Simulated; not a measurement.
Molecular dynamics on a 1×1×1 supercell (4 atoms) of PtTe (R-3m), relaxed with r2SCAN+rVV10. Forces come from PBE in a plane-wave code: constant energy and volume (NVE), velocities drawn at 1700 K, steps of 2 fs. Computed, non-magnetic; the trajectory is short and the cell small, so nothing here is a converged average.

```yaml
crystal:
  lattice:
    - [1.9831261862, 1.1449584374, 6.7186548445]
    - [-1.9831261862, 1.1449584374, 6.7186548445]
    - [0.0, -2.2899168748, 6.7186548445]
  atoms:
    - { symbol: Te, position: [0.5977817108, 0.5977817108, 0.5977817108] }
    - { symbol: Te, position: [0.4022182892, 0.4022182892, 0.4022182892] }
    - { symbol: Pt, position: [0.8699064098, 0.8699064098, 0.8699064098] }
    - { symbol: Pt, position: [0.1300935902, 0.1300935902, 0.1300935902] }
kpoints:
  mp_grid: { grid: [4, 4, 4] }
hamiltonian:
  xc: pbe
scf:
  occupations: { method: fermi_dirac, width: 0.146 }
md:
  ensemble: nve
  temperature: 1700
  timestep: 2.0
  n_steps: 40
  initial_velocities: maxwell_boltzmann
  seed: 40
```

Run as `dft run input.yaml --threads 4 --pin off --max-ram 3686MiB --backend cpu --events-out ev --progress --plain --runs-dir out`. It took 73 s on 4 threads of Arm Neoverse V1 (shared host); peak host memory 0.49 GiB.

| step | t (fs) | T (K) | free energy F from step 0 (meV/atom) | kinetic energy (meV/atom) | largest force (eV/Å) |
| --- | --- | --- | --- | --- | --- |
| 0 | 0 | 1700 | 0.0 | 164.8 | 0.48 |
| 1 | 2 | 1685 | 1.4 | 163.4 | 0.62 |
| 2 | 4 | 1661 | 3.8 | 161.0 | 0.76 |
| 3 | 6 | 1627 | 7.0 | 157.8 | 0.90 |
| 4 | 8 | 1585 | 11.2 | 153.7 | 1.05 |
| 5 | 10 | 1534 | 16.1 | 148.7 | 1.20 |
| 6 | 12 | 1476 | 21.7 | 143.1 | 1.34 |
| 7 | 14 | 1411 | 28.1 | 136.8 | 1.49 |
| 8 | 16 | 1340 | 34.9 | 129.9 | 1.63 |
| 9 | 18 | 1264 | 42.3 | 122.5 | 1.77 |
| 10 | 20 | 1184 | 50.0 | 114.8 | 1.91 |
| 11 | 22 | 1102 | 58.0 | 106.9 | 2.04 |
| 12 | 24 | 1019 | 66.1 | 98.8 | 2.17 |
| 13 | 26 | 936 | 74.1 | 90.8 | 2.28 |
| 14 | 28 | 855 | 82.0 | 82.9 | 2.39 |
| 15 | 30 | 776 | 89.6 | 75.3 | 2.49 |
| 16 | 32 | 702 | 96.9 | 68.0 | 2.57 |
| 17 | 34 | 633 | 103.6 | 61.3 | 2.64 |
| 18 | 36 | 570 | 109.7 | 55.2 | 2.70 |
| 19 | 38 | 514 | 115.1 | 49.8 | 2.74 |
| 20 | 40 | 465 | 119.8 | 45.1 | 2.76 |
| 21 | 42 | 425 | 123.7 | 41.2 | 2.77 |
| 22 | 44 | 393 | 126.8 | 38.1 | 2.77 |
| 23 | 46 | 369 | 129.1 | 35.8 | 2.75 |
| 24 | 48 | 353 | 130.7 | 34.2 | 2.71 |
| 25 | 50 | 345 | 131.4 | 33.5 | 2.66 |
| 26 | 52 | 344 | 131.5 | 33.4 | 2.60 |
| 27 | 54 | 350 | 130.9 | 33.9 | 2.54 |
| 28 | 56 | 362 | 129.8 | 35.1 | 2.46 |
| 29 | 58 | 379 | 128.2 | 36.7 | 2.37 |
| 30 | 60 | 400 | 126.1 | 38.7 | 2.28 |
| 31 | 62 | 424 | 123.7 | 41.1 | 2.19 |
| 32 | 64 | 452 | 121.1 | 43.8 | 2.10 |
| 33 | 66 | 482 | 118.2 | 46.7 | 2.00 |
| 34 | 68 | 513 | 115.1 | 49.8 | 1.90 |
| 35 | 70 | 546 | 111.9 | 53.0 | 1.80 |
| 36 | 72 | 580 | 108.7 | 56.2 | 1.70 |
| 37 | 74 | 614 | 105.4 | 59.5 | 1.60 |
| 38 | 76 | 648 | 102.1 | 62.8 | 1.57 |
| 39 | 78 | 682 | 98.8 | 66.1 | 1.57 |
| 40 | 80 | 715 | 95.5 | 69.3 | 1.57 |

The temperature starts at 1700 K, is lowest at step 26 (344 K, 52 fs) and ends at 715 K. The atoms start on their lattice sites with kinetic energy alone, so much of it first passes into potential energy. The conserved energy stays within 0.11 meV an atom. By the last step the atoms have moved 0.17 Å in the root mean square, the drift of the whole cell taken out, 0.25 Å at most.

Positions (Å) and forces (eV/Å) at step 40:
```
Te  -0.132  -0.158  12.217     0.521   0.479  -0.974
Te   0.071   0.093   8.179     0.027  -0.107  -1.295
Pt  -0.043  -0.052  17.459     0.425   0.325   1.250
Pt   0.083   0.095   2.539    -0.973  -0.696   1.019
```
